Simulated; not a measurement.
# CoS: the effect of fixed moment

CoS:

```
Co S
1.0
     3.62338    0.00000    0.00000
     0.00000    3.62338    0.00000
     0.00000    0.00000    5.01289
Co S
2 2
Direct
  0.50000 0.50000 0.00000
  0.00000 0.00000 0.00000
  0.00000 0.50000 0.23491
  0.50000 0.00000 0.76509
```

Measurements of this composition are mostly on another form, of space group No. 194.

Alike in all runs:

- Program: an electronic-structure code
- Task: single point
- Functional: PBE
- Potentials or basis: built-in PAW
- Cutoff: 420 eV (not typed: the program's choice for these potentials)
- k mesh: 6 × 6 × 5
- Occupations: fermi-dirac, width 0.05 eV

```csv
fixed moment,spin,starting moments,energy over the lowest run (meV/atom),pressure (GPa),largest force (eV/Å)
0,"collinear spin, program default start",-,20.6,2.8,0.44
1,"collinear spin, ferromagnetic start","[0.5, 0.5, 0.0, 0.0] μB",0.0,3.2,0.37
2,"collinear spin, ferromagnetic start","[1.0, 1.0, 0.0, 0.0] μB",46.9,5.1,0.58
3,"collinear spin, ferromagnetic start","[1.5, 1.5, 0.0, 0.0] μB",151.9,8.3,0.95
4,"collinear spin, ferromagnetic start","[2.0, 2.0, 0.0, 0.0] μB",279.3,12.4,1.74
5,"collinear spin, ferromagnetic start","[2.5, 2.5, 0.0, 0.0] μB",427.4,17.3,2.39
6,"collinear spin, ferromagnetic start","[3.0, 3.0, 0.0, 0.0] μB",625.8,23.1,3.09
8,"collinear spin, ferromagnetic start","[4.0, 4.0, 0.0, 0.0] μB",?,?,?
```

Q: What does the run with fixed moment 8 give?

A: Energy over the lowest run 2117.3 meV/atom; pressure 34.6 GPa; largest force 3.74 eV/Å.

Worked out: A parabola through the other rows of the energy over the lowest run, of slope 300 meV/atom per unit of fixed moment there, extrapolates to 1151.5 meV/atom, against the run's 2117.3. A parabola through the other rows of the pressure, of slope 8.66 GPa per unit of fixed moment there, extrapolates to 38.5 GPa, against the run's 34.6. A parabola through the other rows of the largest force, of slope 1.29 eV/Å per unit of fixed moment there, extrapolates to 5.44 eV/Å, against the run's 3.74.

Caveats: the total moment is fixed, so each spin has its own Fermi level; the thresholds are loose for stress; forces of over 1 eV/Å show positions far from the minimum, so gaps and moduli don't describe the material at rest (some runs); the pressure on the cell as given is tens of GPa (some runs).

Time and hardware: 8 timed runs behind this (PBE single point; inputs of 4 atoms) needed 4.7 to 8.8 s of wall time each (median 6.1 s), on 2 threads of Intel Xeon Platinum 8259CL (Skylake/Cascade Lake). Launch command: `dft run input.yaml --threads 2 --pin off --max-ram 5632MiB --backend cpu --events-out ev --progress --plain --runs-dir out`. The hosts were shared, so the times are rough. The program was a development build.
